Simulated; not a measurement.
# Settings compared: Cs$_{3}$AuO

Launch command:

```bash
dft run input.yaml --threads 1 --pin off --max-ram 2560MiB --backend cpu --events-out ev --progress --plain --runs-dir out
```

input.yaml:

```yaml
crystal:
  lattice:
    - [7.954047, 0.0, 0.0]
    - [-3.977023, 6.888408, 0.0]
    - [0.0, 0.0, 7.171848]
  atoms:
    - { symbol: Au, position: [0.6667, 0.3333, 0.25] }
    - { symbol: Au, position: [0.3334, 0.6667, 0.75] }
    - { symbol: O, position: [0.0, 0.0, 0.0] }
    - { symbol: O, position: [0.0, 0.0, 0.5] }
    - { symbol: Cs, position: [0.1598, 0.3196, 0.25] }
    - { symbol: Cs, position: [0.8402, 0.1598, 0.75] }
    - { symbol: Cs, position: [0.6804, 0.8402, 0.25] }
    - { symbol: Cs, position: [0.8402, 0.6804, 0.75] }
    - { symbol: Cs, position: [0.1598, 0.8402, 0.25] }
    - { symbol: Cs, position: [0.3196, 0.1598, 0.75] }
  symmetry: { tolerance: 0.0003 }
kpoints:
  mp_grid: { grid: [3, 3, 3], shift: [0, 0, 0] }
magnetization:
  spin_polarized: false
scf:
  occupations: { method: fermi_dirac, width: 0.1014 }
hamiltonian:
  pseudopotentials: { kind: paw }
  xc: pbe
total_charge: 1
basis:
  ecutwfc: 420
output:
  forces: true
  stress: true
  eigenvalues: true
```

Origin of the cell: a database entry, scaled a little.

Output of this run (shortened):

```
SCF iter   1: F=—  HF=-61467.213585 eV  Δρ=2.29e-2  dr2=3.55e0
SCF iter   2: F=—  HF=-61471.760410 eV  Δρ=7.02e-2  dr2=3.63e1  defer=14  recentre
SCF iter   3: F=—  HF=-61466.348857 eV  Δρ=8.96e-3  dr2=8.19e-1  defer=3
SCF iter   4: F=—  HF=-61466.200837 eV  Δρ=5.39e-3  dr2=3.29e-1  defer=7
SCF iter   5: F=—  HF=-61466.153761 eV  Δρ=3.58e-3  dr2=1.48e-1  defer=7
[… 2 lines left out …]
SCF iter   8: F=—  HF=-61466.120837 eV  Δρ=1.41e-4  dr2=1.02e-4  defer=18
SCF iter   9: F=—  HF=-61466.120845 eV  Δρ=1.18e-4  dr2=1.06e-4  defer=18
SCF iter  10: F=—  HF=-61466.120831 eV  Δρ=1.89e-5  dr2=3.91e-6  defer=18
SCF iter  11: F=—  HF=-61466.121106 eV  Δρ=5.74e-6  dr2=2.75e-7  defer=18
SCF iter  12: F=-61466.121106 eV  HF=-61466.121106 eV  Δρ=9.68e-7  dr2=3.69e-9
SCF 1 converged in 12 iterations: F = -61466.121106 eV  dr2 = 3.69e-9
SCF converged after 12 iterations
Free energy (F): -61466.121106 eV
Harris-Foulkes:  -61466.121106 eV  (|F-HF|=2.26e-9)
Internal energy: -61465.780820 eV  (E = F + TS)
E sigma→0 (E₀):  -61465.950963 eV
Entropy (-TS):   -0.340286 eV (-34.029 meV/atom)
Fermi energy:    4.841549 eV
--- Per-component energies (eV) ---
  E_band       = -1171.343314
  E_kinetic    = 2414.104313
  E_local      = -9204.554160  (includes V_loc(G=0)·N_el)
  E_nonlocal   = 423.882119
  E_hartree    = 3804.057706
  E_xc         = -1645.435308
  E_vxc        = -1491.621499  (∫ρ·V_xc dr)
  E_paw        = -50129.369563  (= ΣΔE_a)
  E_vpaw       = -921.283270  (= ΣTr[D̂ρ^β])
  E_aug_tail   = 0.007543  (compensation charges beyond the density's cutoff)
  E_ewald      = -7128.473471
  E_smearing   = -0.340286  (= −TS)
  E_deformation_potential = 12.191481  (in the stress; not in F)
  Σ components = -61466.121106   (vs F -61466.121106, Δ=0.00e0)
--- Forces (eV/Å), atoms counted from 1 ---
  atom   1  Au     0.000000     0.000000     0.000000
  atom   2  Au    -0.000000    -0.000000     0.000000
[… 3 lines left out …]
  atom   6  Cs    -0.211783     0.122273     0.000000
  atom   7  Cs    -0.211783    -0.122273     0.000000
  atom   8  Cs    -0.000000    -0.244546     0.000000
  atom   9  Cs     0.211783    -0.122273     0.000000
  atom  10  Cs     0.211783     0.122273     0.000000
  max |Σ_I F_I| component: 8.33e-17 eV/Å
--- Stress (GPa, compression-positive) ---
        2.309466      -0.000000       0.000000
       -0.000000       2.309466       0.000000
        0.000000       0.000000       1.838540
  P = ⅓ Tr σ = 2.1525 GPa (21.525 kbar)
```

The same input was run again with these changes:

1. `scf.mixing.preconditioner` default → local_kerker
2. `basis.xc_grid` default → 2; `basis.ecutwfc` 420 → "250 eV"; `accuracy` default → high
3. `basis.xc_grid` default → 4
4. `basis.xc_grid` default → 2; `scf.mixing.algorithm` default → anderson; `scf.mixing.beta` default → 0.9

```
 run        end  SCF iterations  P (GPa)  max force component (eV/Å)  moment (μB)  ΔE(σ→0) (meV/atom)
base  converged              12        –                       0.245            –                   0
   1  converged               9        –                       0.245            –                0.00
   2  converged              12        –                       0.223            –              632.78
   3  converged              12        –                       0.245            –                0.00
   4  converged              10        –                       0.244            –                0.00
```

Energies are compared only where functional, datasets, charge and starting cell are the same.

Not properties of the system: run 2 (too coarse or loose: `basis.ecutwfc` = "250 eV").

Caveats of the base run: charged cell with a uniform background, whose pressure depends on convention; no moments, though an odd count or open d shells may carry them; no spin-orbit coupling, though heavy elements are present; the k mesh is coarse if the cell is a metal.

Run 2: the cutoff lies below the datasets' advice.

Time of the base run: 13 s on 1 thread of Intel(R) Xeon(R) Platinum 8375C CPU @ 2.90GHz (Ice Lake), on a shared host, peak memory 0.72 GiB, from the program's own first density.
